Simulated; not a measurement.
Wanted: the native input for a run.

| Item | Value |
| --- | --- |
| Task | band structure |
| Functional | LDA |
| Potentials or basis | built-in PAW |
| Cutoff | 420 eV (not typed: the program's choice for these potentials) |
| k mesh | 7 × 7 × 7 |
| Occupations | fermi-dirac, width 0.05 eV |
| Spin | spin-orbit coupling, no magnetisation |
| Path | [["G", "X", "L", "T", "W", "R", "X1", "Z", "G", "Y", "S", "W"], ["L1", "Y"], ["Y1", "Z"]] |
| Points for each segment of the path | 14 |

The system is GaAs.

```
As Ga
1.0
    -2.47805    2.63170    1.48483
     2.47805   -2.63170    1.48483
     2.47805    2.63170   -1.48483
As Ga
1 1
Direct
  0.95242 0.95242 0.00000
  0.60206 0.10206 0.50000
```

Measurements of this composition are mostly on another form, of space group No. 216.

These files were run (other wordings do the same):

input.yaml

```yaml
crystal:
  lattice:
    - [-2.47805, 2.631704, 1.484833]
    - [2.47805, -2.631704, 1.484833]
    - [2.47805, 2.631704, -1.484833]
  atoms:
    - { symbol: As, position: [0.952416, 0.952416, 0.0] }
    - { symbol: Ga, position: [0.602063, 0.102063, 0.5] }
hamiltonian:
  xc: lda
  pseudopotentials: { kind: paw_fr }
magnetization:
  noncollinear: true
  spin_orbit: true
kpoints:
  mp_grid: { grid: [7, 7, 7] }
  band_path:
    path:
      - [[0.0, 0.0, 0.0], [0.3295831545, 0.3295831545, -0.3295831545], [0.3012425056, 0.3579238034, -0.3012425056], [0.0, 0.5, 0.0], [0.25, 0.25, 0.25], [0.5, 0.0, 0.0], [0.6704168455, -0.3295831545, 0.3295831545], [0.5, -0.5, 0.5], [0.0, 0.0, 0.0], [-0.4716593511, 0.4716593511, 0.4716593511], [0.0, 0.0, 0.5], [0.25, 0.25, 0.25]]
      - [[-0.3012425056, 0.6420761966, 0.3012425056], [-0.4716593511, 0.4716593511, 0.4716593511]]
      - [[0.4716593511, -0.4716593511, 0.5283406489], [0.5, -0.5, 0.5]]
    npoints: 14
scf:
  occupations: { method: fermi_dirac, width: 0.05 }
  n_extra_bands: 6
output:
  forces: true
  stress: true
  eigenvalues: true
  fatbands: false
```

Potentials or basis: built-in PAW.

Command:

```sh
$ dft run input.yaml --threads 2 --pin off --max-ram 5632MiB --backend cpu --events-out ev --progress --plain --runs-dir out
```

It gave:

```
Pressure               : -5.5 GPa
Largest force          : 0.027 eV/Å
Band gap on the k mesh : none (metal or under the smearing width)
```

Caveat: the PAW data sets come from PBE, with cores solved anew for the run's functional, which leaves a small shift of forces and pressure.

Wall time 26 s on 2 threads of Arm Neoverse V1, with other jobs on the host, peak memory 0.53 GiB.
